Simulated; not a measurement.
## OsCl4 under changes of volume

One of the cells (23.502 Å³/atom); the others are scaled copies at fixed shape and fractional positions:

```
Os Cl
1.0
     3.96450   -4.16300    0.00000
     3.96450    4.16300    0.00000
     0.00000    0.00000    3.56000
Os Cl
1 4
Direct
  0.00000 0.00000 0.00000
  0.71480 0.71480 0.00000
  0.28520 0.28520 0.00000
  0.18940 0.81060 0.50000
  0.81060 0.18940 0.50000
```

- Program: an electronic-structure code
- Functional: PBE
- Potentials or basis: built-in PAW
- Cutoff: 420 eV (not typed: the program's choice for these potentials)
- k mesh: 5 × 5 × 8
- Occupations: fermi-dirac, width 0.05 eV
- Spin: no spin polarisation

```csv
volume (Å³/atom),energy over the lowest point (meV/atom),pressure (GPa),largest force (eV/Å)
22.092,?,?,?
22.562,18.25,4.8,0.782
23.032,7.21,2.9,0.460
23.502,1.31,1.3,0.165
23.972,0.00,-0.2,0.359
24.442,2.79,-1.5,0.566
24.912,9.23,-2.7,0.756
```

What does the run at 22.092 Å³/atom give?

Energy over the lowest point 35.07 meV/atom; pressure 6.9 GPa; largest force 1.131 eV/Å.

Worked out: A Birch-Murnaghan fit of order 3 (a polynomial in V^(-2/3)) to the other rows has its minimum at 23.88 Å³/atom with B0 = V·E''(V) = 72 GPa and B' = 4.8 at fixed shape and positions, which overstates the stiffness. It gives 35.06 meV/atom at 22.092 Å³/atom, against the run's 35.07, and -dE/dV = 6.8 GPa, against 6.9.

Energies are extrapolated to zero smearing.

Caveats: forces of over 1 eV/Å show positions far from the minimum, so gaps and moduli don't describe the material at rest (some runs).

Run times: 7 timed runs behind this (PBE single point; inputs of 5 atoms) took 4.1 to 5.2 s of wall time each (median 4.7 s), on 2 threads of Arm Neoverse V1. Launch command: `dft run input.yaml --threads 2 --pin off --max-ram 5120MiB --backend cpu --events-out ev --progress --plain --runs-dir out`. The hosts were shared, and the program was a development build.
